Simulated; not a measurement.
# Al8Ga9CuN18: course of a relaxation

These are results of an electronic-structure code, DFT PBE, scalar-relativistic, plane waves, PAW, not measurements. Run with 420 eV cutoff, 2×2×2 k-mesh, shifted by half a step, Gaussian smearing of 0.01 eV, collinear spin.

What was changed: Cu on a Al site (Wyckoff letter a), charge +1, atoms relaxed at the host's cell.

In a supercell of 36 atoms the defect feels its periodic images, and the cell reads as a metal on the mesh, so a level in the gap can't be told from a carrier in the bands.

Command:

```bash
dft run input.yaml --threads 4 --pin off --max-ram 6144MiB --backend cpu --events-out ev --progress --plain --runs-dir out
```

Input:

```yaml
crystal:
  lattice:
    - [1.0e-10, 5.4944476069, -5.1427755738]
    - [4.7583312073, -2.7472238035, -5.1427755738]
    - [-4.7583312073, -2.7472238034, -5.1427755738]
  atoms:
    - { symbol: Cu, position: [0.0007032163, 0.0007032163, 0.0007032163], spin: 2.0 }
    - { symbol: Al, position: [0.3347364496, 0.6673282485, -0.0005851742] }
    - { symbol: Al, position: [-0.0005851742, 0.3347364496, 0.6673282485] }
    - { symbol: Al, position: [0.6673282485, 0.3347364496, -0.0005851742] }
    - { symbol: Al, position: [0.3347364496, -0.0005851742, 0.6673282485] }
    - { symbol: Al, position: [-0.0005851742, 0.6673282485, 0.3347364496] }
    - { symbol: Al, position: [0.6667650694, 0.6667650694, 0.6667650694] }
    - { symbol: Al, position: [0.3329864437, 0.3329864437, 0.3329864437] }
    - { symbol: Al, position: [0.6673282485, -0.0005851742, 0.3347364496] }
    - { symbol: Ga, position: [0.9436935987, 0.2797553267, 0.2797553267] }
    - { symbol: Ga, position: [0.2797553267, 0.9436935987, 0.2797553267] }
    - { symbol: Ga, position: [0.945352306, 0.6120479084, 0.945352306] }
    - { symbol: Ga, position: [0.6117605492, 0.6117605492, 0.2787787047] }
    - { symbol: Ga, position: [0.2797553267, 0.2797553267, 0.9436935987] }
    - { symbol: Ga, position: [0.945352306, 0.945352306, 0.6120479084] }
    - { symbol: Ga, position: [0.6120479084, 0.945352306, 0.945352306] }
    - { symbol: Ga, position: [0.2787787047, 0.6117605492, 0.6117605492] }
    - { symbol: Ga, position: [0.6117605492, 0.2787787047, 0.6117605492] }
    - { symbol: "N", position: [0.0734704707, 0.4076814742, 0.4076814742] }
    - { symbol: "N", position: [0.4076814742, 0.0734704707, 0.4076814742] }
    - { symbol: "N", position: [0.0774233304, 0.7280036004, 0.0774233304] }
    - { symbol: "N", position: [0.7401337517, 0.7401337517, 0.4076011903] }
    - { symbol: "N", position: [0.4076814742, 0.4076814742, 0.0734704707] }
    - { symbol: "N", position: [0.0774233304, 0.0774233304, 0.7280036004] }
    - { symbol: "N", position: [0.7280036004, 0.0774233304, 0.0774233304] }
    - { symbol: "N", position: [0.4076011903, 0.7401337517, 0.7401337517] }
    - { symbol: "N", position: [0.7401337517, 0.4076011903, 0.7401337517] }
    - { symbol: "N", position: [0.1293215258, 0.1293215258, 0.1293215258] }
    - { symbol: "N", position: [0.457429064, 0.7900459084, 0.1239534473] }
    - { symbol: "N", position: [0.1239534473, 0.457429064, 0.7900459084] }
    - { symbol: "N", position: [0.7900459084, 0.457429064, 0.1239534473] }
    - { symbol: "N", position: [0.457429064, 0.1239534473, 0.7900459084] }
    - { symbol: "N", position: [0.1239534473, 0.7900459084, 0.457429064] }
    - { symbol: "N", position: [0.7904910622, 0.7904910622, 0.7904910622] }
    - { symbol: "N", position: [0.4569078159, 0.4569078159, 0.4569078159] }
    - { symbol: "N", position: [0.7900459084, 0.1239534473, 0.457429064] }
  host:
    lattice:
      - [3.1722208049, 0.0, 0.0]
      - [-1.5861104024, 2.7472238034, 0.0]
      - [0.0, 0.0, 5.1427755738]
    atoms:
      - { symbol: Al, position: [0.0, 0.0, 0.9992953872] }
      - { symbol: Ga, position: [0.6666666667, 0.3333333333, 0.4972710445] }
      - { symbol: "N", position: [0.6666666667, 0.3333333333, 0.1116634303] }
      - { symbol: "N", position: [0.0, 0.0, 0.628170148] }
total_charge: 1
basis:
  ecutwfc: 420
  xc_grid: 2
kpoints:
  mp_grid: { grid: [2, 2, 2], shift: [0.5, 0.5, 0.5] }
hamiltonian:
  xc: pbe
scf:
  occupations: { method: gaussian, width: 0.01 }
output:
  forces: true
  stress: false
  eigenvalues: true
  populations: true
  charged_corrections:
    defect_position: [0.00023487, 0.00023487, 0.00023487]
    epsilon: [[9.3114, 0.0, 0.0], [0.0, 9.3114, 0.0], [0.0, 0.0, 10.5144]]
  write_density: true
  write_potential: true
  elf: true
  volumetric_format: npy
magnetization:
  spin_polarized: true
relax:
  adjacent_minimum: "off"
  f_tol: 0.025
  max_steps: 45
```

F is the free energy.

Steps:

```json
{"step": "1", "F − F(1) (eV)": "0.0000", "largest force component (eV/Å)": "0.465"}
{"step": "2", "F − F(1) (eV)": "-0.0297", "largest force component (eV/Å)": "0.319"}
{"step": "3", "F − F(1) (eV)": "-0.0449", "largest force component (eV/Å)": "0.035"}
{"step": "4", "F − F(1) (eV)": "-0.0451", "largest force component (eV/Å)": "0.013"}
```

Relaxed structure:

```cif
data_structure
_symmetry_space_group_name_H-M 'P 1'
_symmetry_Int_Tables_number 1
_cell_length_a 7.5258
_cell_length_b 7.5258
_cell_length_c 7.5258
_cell_angle_alpha 78.436
_cell_angle_beta 78.436
_cell_angle_gamma 78.436
_cell_volume 403.36
loop_
_atom_site_label
_atom_site_type_symbol
_atom_site_fract_x
_atom_site_fract_y
_atom_site_fract_z
_atom_site_occupancy
Cu1 Cu 0.99982 0.99982 0.99982 1
Al1 Al 0.33639 0.66736 0.99847 1
Al2 Al 0.99847 0.33639 0.66736 1
Al3 Al 0.66736 0.33639 0.99847 1
Al4 Al 0.33639 0.99847 0.66736 1
Al5 Al 0.99847 0.66736 0.33639 1
Al6 Al 0.66658 0.66658 0.66658 1
Al7 Al 0.33354 0.33354 0.33354 1
Al8 Al 0.66736 0.99847 0.33639 1
Ga1 Ga 0.94204 0.28025 0.28025 1
Ga2 Ga 0.28025 0.94204 0.28025 1
Ga3 Ga 0.94517 0.61198 0.94517 1
Ga4 Ga 0.61200 0.61200 0.27991 1
Ga5 Ga 0.28025 0.28025 0.94204 1
Ga6 Ga 0.94517 0.94517 0.61198 1
Ga7 Ga 0.61198 0.94517 0.94517 1
Ga8 Ga 0.27991 0.61200 0.61200 1
Ga9 Ga 0.61200 0.27991 0.61200 1
N1 N 0.07359 0.40650 0.40650 1
N2 N 0.40650 0.07359 0.40650 1
N3 N 0.07699 0.73061 0.07699 1
N4 N 0.74018 0.74018 0.40782 1
N5 N 0.40650 0.40650 0.07359 1
N6 N 0.07699 0.07699 0.73061 1
N7 N 0.73061 0.07699 0.07699 1
N8 N 0.40782 0.74018 0.74018 1
N9 N 0.74018 0.40782 0.74018 1
N10 N 0.12651 0.12651 0.12651 1
N11 N 0.45799 0.79002 0.12399 1
N12 N 0.12399 0.45799 0.79002 1
N13 N 0.79002 0.45799 0.12399 1
N14 N 0.45799 0.12399 0.79002 1
N15 N 0.12399 0.79002 0.45799 1
N16 N 0.79074 0.79074 0.79074 1
N17 N 0.45706 0.45706 0.45706 1
N18 N 0.79002 0.12399 0.45799 1
```

The run converged. The run took 110 s on 4 threads of Arm Neoverse V1, on a shared host, peak memory 1.5 GiB.

The relaxation kept the symmetry at the defect while a level is partly filled, so a distortion that splits the level (Jahn–Teller) was held off and may lie lower. The cell is also small for a charged defect.